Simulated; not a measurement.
Crystal: TaSeS.

```
Ta Se S
1.0
     3.43333    0.00000    0.00000
    -1.71666    2.97335    0.00000
     0.00000    0.00000    6.39995
Ta Se S
1 1 1
Cartesian
  0.0000 0.0000 0.0678
  1.7167 0.9911 4.7610
  0.0000 1.9822 1.5712
```

The cell comes from a database or a generator and needn't be the stable form of this composition.

A run of the program on this cell left the log below. Logs are shortened: lines on timing, memory, paths and dates and some standing lists are left out, and cuts for length are marked.

```text
Warning: RAYON_NUM_THREADS=2 ignored (pool sized by the plan → 2); use --threads N
Engine: dft, x86_64-unknown-linux-gnu
Pseudopotentials: kind: paw
Pseudopotential: Ta, paw, valence charge 13, recommended cutoff 420 eV (normal), Ta.paw
Pseudopotential: Se, paw, valence charge 16, recommended cutoff 420 eV (normal), Se.paw
Pseudopotential: S, paw, valence charge 6, recommended cutoff 420 eV (normal), S.paw
Functional definition: PBEsol
  exchange = pbesol_x
  correlation = pbesol_c
Crystal: 3 atoms, lattice volume = 65.334 Å³
Basis set: ecut = 420 eV, 1305 PW (Γ), exchange–correlation on 48×48×90 points (8 copies of the dense FFT grid, shifted against one another)
Bands: 22, of which v1, the nominal top of the filled ones, is band 18 counted from 1 (17 counted from 0)
Symmetry: 6 space group operations
Space group: P3m1 (ITA 156), of the structure as read, at distance tolerance 4.0e-5 Å
k-points: 43 of 324 (time reversal used)
Non-local potential: Ta, projectors of the file, l = 0: 3, l = 1: 2, l = 2: 2, l = 3: 1
Non-local potential: Se, projectors of the file, l = 0: 2, l = 1: 2, l = 2: 3, l = 3: 1
Non-local potential: S, projectors of the file, l = 0: 2, l = 1: 2, l = 2: 2
PAW form: soft (Blöchl's): semilocal exchange-correlation on the pseudo side does not see the compensation charge
PAW frozen core: Ta, regenerated for the run's functional, and the local potential with it (the file was generated under x = pbe(κ = 0.804, μ = 0.2195149727645171), c = pbe(β = 0.06672455060314922))
PAW frozen core: Se, regenerated for the run's functional, and the local potential with it (the file was generated under x = pbe(κ = 0.804, μ = 0.2195149727645171), c = pbe(β = 0.06672455060314922))
PAW frozen core: S, regenerated for the run's functional, and the local potential with it (the file was generated under x = pbe(κ = 0.804, μ = 0.2195149727645171), c = pbe(β = 0.06672455060314922))
PAW one-centre angular grid: Ta, 590 points (default); XC on 64 Gauss nodes
PAW one-centre angular grid: Se, 590 points (default); XC on 64 Gauss nodes
PAW one-centre angular grid: S, 110 points (default); XC on 64 Gauss nodes
Initial density: superposition of atomic densities (neutral atoms: chi_scale 0, normalization atom), corrected by the library's trained network
Initial wavefunctions: pseudopotential atomic-orbital guess
Functional: x = pbesol(κ = 0.804, μ = 0.12345679012345678), c = pbesol(β = 0.046)
SCF iter   1: F=—  HF=-16118.419352 eV  |F-HF|=—  |Δ(HF+E_count)|=         —  Δρ=4.15e-3  dr2=1.99e-2  ethr=1.77e-3  ⟨swp⟩=5.9  Hψ=4515  notcnv=0
preconditioner: auto → LDOS  [metal: Δε(μ)=0.029 eV  Ē_g=8.342 eV  σ=0.050 eV  W_gap=0.14  n_scr=22 (ndim 8)  ℏωp=18.9 eV  f_vac=0.045  D(μ)=2.03/eV (n_scr^D=22)  β→1.0]
SCF iter   2: F=—  HF=-16118.416662 eV  |F-HF|=—  |Δ(HF+E_count)|=   2.69e-3  Δρ=1.58e-3  dr2=1.30e-3  ethr=5.68e-5  ⟨swp⟩=2.5  Hψ=2007  notcnv=0
SCF iter   3: F=—  HF=-16118.416192 eV  |F-HF|=—  |Δ(HF+E_count)|=   4.69e-4  Δρ=5.78e-4  dr2=3.84e-4  ethr=3.71e-6  ⟨swp⟩=2.0  Hψ=1659  notcnv=0
SCF iter   4: F=—  HF=-16118.416053 eV  |F-HF|=—  |Δ(HF+E_count)|=   1.40e-4  Δρ=2.42e-4  dr2=7.27e-5  ethr=1.10e-6  ⟨swp⟩=2.0  Hψ=1641  notcnv=0
SCF iter   5: F=—  HF=-16118.416036 eV  |F-HF|=—  |Δ(HF+E_count)|=   1.65e-5  Δρ=5.17e-5  dr2=2.96e-6  ethr=2.08e-7  ⟨swp⟩=2.0  Hψ=1245  notcnv=0
SCF iter   6: F=—  HF=-16118.416036 eV  |F-HF|=—  |Δ(HF+E_count)|=   5.85e-7  Δρ=1.11e-5  dr2=1.09e-7  ethr=8.45e-9  ⟨swp⟩=2.3  Hψ=1451  notcnv=0
SCF iter   7: F=-16118.416036 eV  HF=-16118.416036 eV  |F-HF|=1.28e-9  |Δ(HF+E_count)|=   8.87e-9  Δρ=2.75e-6  dr2=5.11e-9  ethr=2.86e-10  ⟨swp⟩=9.0  Hψ=5727  notcnv=0
SCF 1 converged in 7 iterations: F = -16118.416036 eV  dr2 = 5.11e-9
  greatest PAW one-centre occupation: 1.000 electrons in one spin orbital (limit 2), on the Se atom at site 1 (counted from 0), in its partial waves of l = 2
SCF converged after 7 iterations
Free energy (F): -16118.416036 eV
Harris-Foulkes:  -16118.416036 eV  (|F-HF|=1.28e-9)
Internal energy: -16118.400656 eV  (E = F + TS)
E sigma→0 (E₀):  -16118.408346 eV
Entropy (-TS):   -0.015379 eV (-5.126 meV/atom)
Fermi energy:    10.159698 eV
--- Per-component energies (eV) ---
  E_band       = -568.641311
  E_kinetic    = 589.447439
  E_local      = -4016.788028  (includes V_loc(G=0)·N_el)
  E_nonlocal   = -547.417416
  E_hartree    = 1848.494998
  E_xc         = -415.995848
  E_vxc        = -388.679436  (∫ρ·V_xc dr)
  E_paw        = -10724.282787  (= ΣΔE_a)
  E_vpaw       = 97.807983  (= ΣTr[D̂ρ^β])
  E_aug_tail   = -0.000439  (compensation charges beyond the density's cutoff)
  E_ewald      = -2853.142623
  E_core_change = 1.284046  (= ΣΔE_core)
  E_smearing   = -0.015379  (= −TS)
  E_closure    = 0.000000  (closes the sum)
  Σ components = -16118.416036   (vs F -16118.416036, Δ=0.00e0)
--- Forces (eV/Å), atoms counted from 1 ---
  atom   1  Ta     0.00000000     0.00000000    -0.01816023
  atom   2  Se    -0.00000000     0.00000000     0.42531724
  atom   3  S     -0.00000000     0.00000000    -0.40714516
  max |Σ_I F_I| component: 1.18e-5 eV/Å
--- Stress (GPa, compression-positive) ---
       -4.486955       0.000000       0.000000
        0.000000      -4.486955       0.000000
        0.000000       0.000000      -4.164094
  P = ⅓ Tr σ = -4.3793 GPa (-43.793 kbar)
--- Band table (eV; the first three rows and the last of 43) ---
  k-point 0: bands = ["-58.5959", "-37.5983", "-37.5983", "-37.5882", "-37.5882", "-37.5822", "-25.0317", "-25.0317", "-25.0301", "-4.4879", "-2.9840", "3.6522", "6.6972", "6.6972", "8.6788", "9.9700", "9.9700", "10.1811", "10.3672", "10.3672", "13.9786", "13.9786"]
  k-point 1: bands = ["-58.5958", "-37.5983", "-37.5983", "-37.5882", "-37.5882", "-37.5822", "-25.0316", "-25.0316", "-25.0301", "-4.4020", "-3.1353", "4.0438", "6.7067", "6.7067", "7.6845", "9.9201", "9.9201", "10.3594", "10.3594", "10.7048", "14.1051", "14.1051"]
  k-point 2: bands = ["-58.5958", "-37.5983", "-37.5983", "-37.5882", "-37.5882", "-37.5822", "-25.0316", "-25.0316", "-25.0301", "-4.2938", "-3.3058", "4.5920", "6.7163", "6.7163", "6.7871", "9.8715", "9.8715", "10.3518", "10.3518", "10.9649", "14.2353", "14.2353"]
  k-point 42: bands = ["-58.5859", "-37.5973", "-37.5970", "-37.5887", "-37.5883", "-37.5808", "-25.1857", "-25.1822", "-24.9808", "-2.5641", "-2.5357", "5.0351", "5.0416", "5.2054", "6.5877", "6.8206", "6.8729", "11.3894", "11.4190", "11.5604", "14.7022", "14.9751"]
```

**Question.** Write the input and the command behind it.

**Answer.** Single point with PBEsol, no spin polarisation. The files as run (others can give the same):

input.yaml
```yaml
crystal:
  lattice:
    - [3.4333277683, 0.0, 0.0]
    - [-1.7166638842, 2.9733490669, 0.0]
    - [0.0, 0.0, 6.39995]
  atoms:
    - { symbol: Ta, position: [0.0, 0.0, 0.010597] }
    - { symbol: Se, position: [0.6666666667, 0.3333333333, 0.743908] }
    - { symbol: S, position: [0.3333333333, 0.6666666667, 0.245495] }
hamiltonian:
  xc: pbesol
  pseudopotentials: { kind: paw }
kpoints:
  mp_grid: { grid: [9, 9, 4] }
scf:
  occupations: { method: fermi_dirac, width: 0.05 }
output:
  forces: true
  stress: true
  eigenvalues: true
  write_density: true
  write_potential: true
  elf: true
  volumetric_format: npy
```

Potentials or basis: built-in PAW.
The run is started by
```bash
$ dft run input.yaml --threads 2 --pin off --max-ram 5632MiB --backend cpu --events-out ev --progress --plain --runs-dir out
```

Caveat: this functional lacks dispersion, which binds the layers, so the pressure and a relaxed spacing across them are unreliable; the PAW data sets come from PBE, with cores solved anew for the run's functional, which leaves a small shift of forces and pressure.
